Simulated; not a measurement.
RbSn2P3O12 — Sn-119 Mössbauer parameters

Cell: a computed structure from the Materials Project (it need not be an observed phase), atoms as given.

```yaml
crystal:
  lattice:
    - [4.16762, 2.40617, 8.03699]
    - [-4.16762, 2.40617, 8.03699]
    - [0.00000, -4.81235, 8.03699]
  atoms:
    - { symbol: Rb, position: [0.50000, 0.50000, 0.50000] }
    - { symbol: Rb, position: [0.00000, 0.00000, 0.00000] }
    - { symbol: Sn, position: [0.35063, 0.35063, 0.35063] }
    - { symbol: Sn, position: [0.64937, 0.64937, 0.64937] }
    - { symbol: Sn, position: [0.84448, 0.84448, 0.84448] }
    - { symbol: Sn, position: [0.15552, 0.15552, 0.15552] }
    - { symbol: P, position: [0.53871, 0.24800, 0.96198] }
    - { symbol: P, position: [0.96198, 0.53871, 0.24800] }
    - { symbol: P, position: [0.24800, 0.96198, 0.53871] }
    - { symbol: P, position: [0.46129, 0.75200, 0.03802] }
    - { symbol: P, position: [0.03802, 0.46129, 0.75200] }
    - { symbol: P, position: [0.75200, 0.03802, 0.46129] }
    - { symbol: O, position: [0.67824, 0.04222, 0.96914] }
    - { symbol: O, position: [0.96914, 0.67824, 0.04222] }
    - { symbol: O, position: [0.04222, 0.96914, 0.67824] }
    - { symbol: O, position: [0.32176, 0.95778, 0.03086] }
    - { symbol: O, position: [0.03086, 0.32176, 0.95778] }
    - { symbol: O, position: [0.95778, 0.03086, 0.32176] }
    - { symbol: O, position: [0.52035, 0.26312, 0.12617] }
    - { symbol: O, position: [0.12617, 0.52035, 0.26312] }
    - { symbol: O, position: [0.26312, 0.12617, 0.52035] }
    - { symbol: O, position: [0.47965, 0.73688, 0.87383] }
    - { symbol: O, position: [0.87383, 0.47965, 0.73688] }
    - { symbol: O, position: [0.73688, 0.87383, 0.47965] }
    - { symbol: O, position: [0.62366, 0.39314, 0.77048] }
    - { symbol: O, position: [0.77048, 0.62366, 0.39314] }
    - { symbol: O, position: [0.39314, 0.77048, 0.62366] }
    - { symbol: O, position: [0.37634, 0.60686, 0.22952] }
    - { symbol: O, position: [0.22952, 0.37634, 0.60686] }
    - { symbol: O, position: [0.60686, 0.22952, 0.37634] }
    - { symbol: O, position: [0.34548, 0.29277, 0.97410] }
    - { symbol: O, position: [0.97410, 0.34548, 0.29277] }
    - { symbol: O, position: [0.29277, 0.97410, 0.34548] }
    - { symbol: O, position: [0.65452, 0.70723, 0.02590] }
    - { symbol: O, position: [0.02590, 0.65452, 0.70723] }
    - { symbol: O, position: [0.70723, 0.02590, 0.65452] }
```

Atoms are numbered from 1 in the order listed; like atoms form one site, named after its first atom.

The numbers come from a DFT calculation (r2SCAN, plane waves and PAW, scalar-relativistic, 500 eV cutoff, Γ-centred 3×3×3 k-points, Fermi–Dirac smearing 0.02 eV).

Isomer shifts (against SnO₂) follow from the electron density at the nucleus, δ = α(ρ − ρ₀), with α = 0.093 mm s⁻¹ a₀³ and ρ₀ = 183072.84 a₀⁻³ from a line fitted to 8 measured compounds at this level of theory (rms miss 0.14 mm/s). ΔE_Q = ½eQV_zz(1 + η²/3)^½ with Q = -0.132 b for the 23.9 keV state.

(1) Give the isomer shift and quadrupole splitting of each Sn site.

## Answers

(1) 

```json
{"site": "Sn3", "atoms": "3, 4", "first shell": "6 O at 2.02–2.05 Å", "ρ − ρ₀ (a₀⁻³)": "-4.0", "δ (mm/s)": "-0.37", "ΔE_Q (mm/s)": "0.25", "η": "0.00"}
{"site": "Sn5", "atoms": "5, 6", "first shell": "6 O at 2.04 Å", "ρ − ρ₀ (a₀⁻³)": "-3.4", "δ (mm/s)": "-0.32", "ΔE_Q (mm/s)": "0.17", "η": "0.00"}
```

The shifts of Sn3, Sn5 are typical of Sn(IV) in an ionic setting.

Without spin–orbit coupling (the program notes it for Sn) the gradients can shift by some per cent, and by up to a factor of two, as the program warns. With these PAW files V_zz is typically within 2 to 3 % of all-electron values, but misses above 10 % occur on Sn.

Time and hardware: the run behind this (36 atoms in its input) took 83 s (wall time) on one thread of AMD EPYC 9R14 (Zen 4). The command was `dft run input.yaml --threads 1 --pin off --max-ram 2560MiB --backend cpu --events-out ev --progress --plain --runs-dir out`. The host was shared, so the time is rough. The program was a development build.
